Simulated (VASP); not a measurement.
Write the native input for VASP 6.6.1 that does the following.

```
Task                   : relaxation of cell and atoms
Functional             : PBE
Potentials or basis    : VASP PAW PBE potentials, release 64 (Sn, Sr_sv, O)
Cutoff                 : 580 eV
k mesh                 : 5 × 5 × 5
Occupations            : fermi-dirac, width 0.05 eV
Spin                   : no spin polarisation
Further INCAR settings : ALGO = Fast; EDIFF = 1e-06; IBRION = 2; EDIFFG = -0.005; NSW = 60; ISIF = 3
```

The structure of Sr3SnO lies in POSCAR:

```
Sr3SnO
1.0
    5.1200000000      0.0000000000      0.0000000000
    0.0000000000      5.1200000000      0.0000000000
    0.0000000000      0.0000000000      5.1200000000
Sn Sr O
1 3 1
Direct
    0.0000000000      0.0000000000      0.0000000000
    0.5000000000      0.5000000000      0.0000000000
    0.5000000000      0.0000000000      0.5000000000
    0.0000000000      0.5000000000      0.5000000000
    0.5000000000      0.5000000000      0.5000000000
```

One way to write it, as run:

INCAR

```
PREC = Accurate
ENCUT = 580
EDIFF = 1E-6
ISMEAR = -1
SIGMA = 0.05
LREAL = F
LASPH = T
NELM = 80
ALGO = Fast
ISIF = 3
LWAVE = F
LCHARG = F
GGA = PE
IBRION = 2
NSW = 60
EDIFFG = -0.005
```

KPOINTS

```
regular mesh
0
Gamma
  5 5 5
```

Potentials or basis: VASP PAW PBE potentials, release 64 (Sn, Sr_sv, O).

The run is started by

```console
$ cat potpaw_PBE.64/Sn/POTCAR potpaw_PBE.64/Sr_sv/POTCAR potpaw_PBE.64/O/POTCAR > POTCAR
$ mpirun -np 1 vasp_std > vasp.out
```

Results of the run:

```json
{"Relaxed volume": "27.83 Å³/atom", "Relaxed cell": "a = 5.182 Å, b = 5.182 Å, c = 5.182 Å, α = 90.00°, β = 90.00°, γ = 90.00°", "Space group after relaxing (to 0.05 Å)": "Pm-3m (No. 221)", "Energy gained by relaxing": "5.1 meV/atom", "Ionic steps": "3", "Pressure after relaxing": "0.0 GPa", "Band gap on the k mesh": "none (metal or under the smearing width)"}
```

It took 2.2 min on 1 thread of Intel(R) Xeon(R) Platinum 8259CL CPU @ 2.50GHz (Skylake/Cascade Lake), on a shared host, peak memory 0.27 GiB.
